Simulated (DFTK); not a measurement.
A run of DFTK 0.8.2:

File run.jl:

```julia
using DFTK
using PseudoPotentialData
using Unitful, UnitfulAtomic
using LinearAlgebra, Printf
using AtomsBase
include("save.jl")
disable_threading()

cell = [[3.63966418, 0.0, 0.0],
        [-1.81983209, 3.1520416411, 0.0],
        [0.0, 0.0, 6.05556247]]u"Å"
system = periodic_system([:Hf => [0.0, 0.0, 0.0],
                          :S => [0.3333333333, 0.6666666667, 0.23604795],
                          :S => [0.6666666667, 0.3333333333, 0.76395205]],
                         cell; fractional=true)
lattice   = austrip.(hcat(cell_vectors(system)...))
symbols   = atomic_symbol(system, :) .|> Symbol
positions = [lattice \ austrip.(position(system, i)) for i in 1:length(system)]
pseudopotentials = Dict(:Hf => "Hf.upf", :S => "S.upf")
elements = Dict(s => ElementPsp(s, pseudopotentials; rcut=10.0) for s in unique(symbols))
atoms    = [elements[s] for s in symbols]

build_model(lattice, positions; symmetries=true) =
    model_DFT(lattice, atoms, positions;
              functionals=[:mgga_x_task, :lda_c_pw],
              temperature=austrip(0.05u"eV"),
              smearing=Smearing.FermiDirac(),
              symmetries)
Ecut  = 45.0  # hartree
kgrid = [5, 5, 3]
tol   = 1e-6
to_GPa = ustrip(uconvert(u"GPa", 1u"hartree/bohr^3"))

model = build_model(lattice, positions)
basis = PlaneWaveBasis(model; Ecut, kgrid)
display(basis)
scfres = self_consistent_field(basis;
                               tol,
                               nbandsalg=AdaptiveBands(model; n_bands_converge=24))
display(scfres.energies)
@printf "Fermi level: %.6f eV\n" ustrip(auconvert(u"eV", something(scfres.εF, NaN)))
forces = compute_forces_cart(scfres)
println("Forces (eV/Å)")
for (s, f) in zip(symbols, forces)
    @printf "%-3s %12.6f %12.6f %12.6f\n" s ustrip.(auconvert.(u"eV/Å", f))...
end
stress = compute_stresses_cart(scfres)
println("Stress (GPa)")
display(round.(stress * to_GPa; digits=4))
println("Levels at the first k-point (eV): ", round.(ustrip.(auconvert.(u"eV", scfres.eigenvalues[1][1:scfres.n_bands_converge])); digits=4))
save_scf!(scfres; forces, stress)

points = Dict("G" => [0.0, 0.0, 0.0], "A" => [0.0, 0.0, 0.5], "H" => [0.3333333333, 0.3333333333, 0.5], "K" => [0.3333333333, 0.3333333333, 0.0], "L" => [0.5, 0.0, 0.5], "M" => [0.5, 0.0, 0.0])
segments = [("G", "M", 6), ("M", "K", 4), ("K", "G", 7), ("G", "A", 3), ("A", "L", 6), ("L", "H", 4), ("H", "A", 7), ("L", "M", 3), ("K", "H", 3)]
kcoords = vcat([[points[a] + t * (points[b] - points[a]) for t in range(0, 1, n)] for (a, b, n) in segments]...)
bands = compute_bands(scfres, ExplicitKpoints(kcoords); n_bands=26, tol=1e-5)
for (k, ε) in zip(bands.basis.kpoints, bands.eigenvalues)
    @printf "%d %8.4f %8.4f %8.4f " k.spin k.coordinate...
    println(join([@sprintf("%9.4f", e) for e in ustrip.(auconvert.(u"eV", ε .- scfres.εF))]))
end
results["band_energies"] = rows(bands.eigenvalues); results["band_kpoints"] = rows(kcoords)
```

Potentials or basis: in-house norm-conserving set (r2SCAN, scalar relativistic).

Command:

```bash
$ julia --threads=1 run.jl  # save.jl only writes the numbers to a file and isn't shown; printed stress counts tension as positive; times include loading and compiling
```

Hardware: 1 thread of Intel(R) Xeon(R) Platinum 8375C CPU @ 2.90GHz (Ice Lake) (shared host).

Task: Estimate the wall time of this run.

Result: Wall time 15 min on 1 thread of Intel(R) Xeon(R) Platinum 8375C CPU @ 2.90GHz (Ice Lake) (shared host), peak memory 2.2 GiB. Counts: scf iterations 13, k points 12, plane waves 6777, bands 24.
